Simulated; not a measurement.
# Lu on a Ga site in GaN

All numbers are calculated (PBEsol, no spin polarisation, no spin-orbit coupling; PAW set soft_2, 420 eV, k-mesh 2×2×2 shifted by half a step), not measured.

The relaxed host crystal (Kohn–Sham gap 1.88 eV):

```yaml
crystal:
  lattice:
    - [3.18280, 0.00000, 0.00000]
    - [-1.59140, 2.75639, 0.00000]
    - [0.00000, 0.00000, 5.18520]
  atoms:
    - { symbol: Ga, position: [0.66667, 0.33333, 0.49917] }
    - { symbol: Ga, position: [0.33333, 0.66667, 0.99917] }
    - { symbol: N, position: [0.66667, 0.33333, 0.87583] }
    - { symbol: N, position: [0.33333, 0.66667, 0.37583] }
```

Supercell of 36 atoms, rows of the matrix [[2,1,-1],[-1,-2,-1],[-1,1,-1]] times the cell vectors; Lu on a Ga site at (0.667, 0.333, 0.499) in fractions of the cell above. Atoms are relaxed at the host's cell.

Distances from the Lu atom (Å), by shell of the perfect crystal:

```
shell  perfect crystal    relaxed, charge 0
  4 N             1.95  2.12 (2.11 to 2.13)
12 Ga             3.18  3.22 (3.21 to 3.24)
  1 N             3.23                 3.18
```

| charge | gap of the cell on the mesh (eV) | carriers |
| --- | --- | --- |
| 0 | 3.32 | none in the bands |

On this mesh the host's own supercell has a gap of 3.24 eV.

Formation energy of the neutral defect: -1.17 eV, taking atoms from and to the elements' standard states (no corrections for gases), so it belongs to those chemical potentials alone.

A negative value doesn't mean that the atoms enter by themselves: with the elements as reservoirs, compounds of them would form first.

Caveats: semilocal functionals make gaps too small, which shifts levels too; small supercell, so energies and levels can be off by tenths of an eV; the atoms kept the symmetry of the start, so a distorted state could lie lower.

Lutetium replaces gallium as an isovalent cation: both are trivalent, so the neutral defect needs neither electrons nor holes to complete its bonding. Accordingly, the cell's gap on the mesh, 3.32 eV, is no smaller than the host's 3.24 eV, and no deep level appears at the sampled points. The small difference is no evidence of a wider band gap, since this mesh misses the zone centre, where GaN has its band edges; a shallow level split off there could escape notice.

The main effect is size. The larger Lu ion pushes its four nearest N atoms out from 1.95 to about 2.12 Å, while the Ga shell moves much less, so the misfit is taken up largely by the surrounding Ga–N bonds and angles. The negative formation energy amounts to exchanging Lu metal for Ga metal, as the nitrogen count is unchanged. It probably reflects the stronger, more ionic bonding of electropositive Lu to nitrogen, which outweighs the strain.

Time and hardware: 4 of the runs behind this (inputs of 4 to 36 atoms) needed 1.6 to 24 s of wall time each, on 8 threads of Arm Neoverse V2. Of these: PBEsol cell relaxation (4 atoms), 2.7 s; PBEsol single point (36 atoms), 5.1 s; PBEsol relaxation (36 atoms), 24 s. Launch command: `dft run input.yaml --threads 8 --pin off --max-ram 16384MiB --backend cpu --events-out ev --progress --plain --runs-dir out`. The times give a sense of scale, and aren't a controlled comparison. The machines were shared, and the program was a development build.
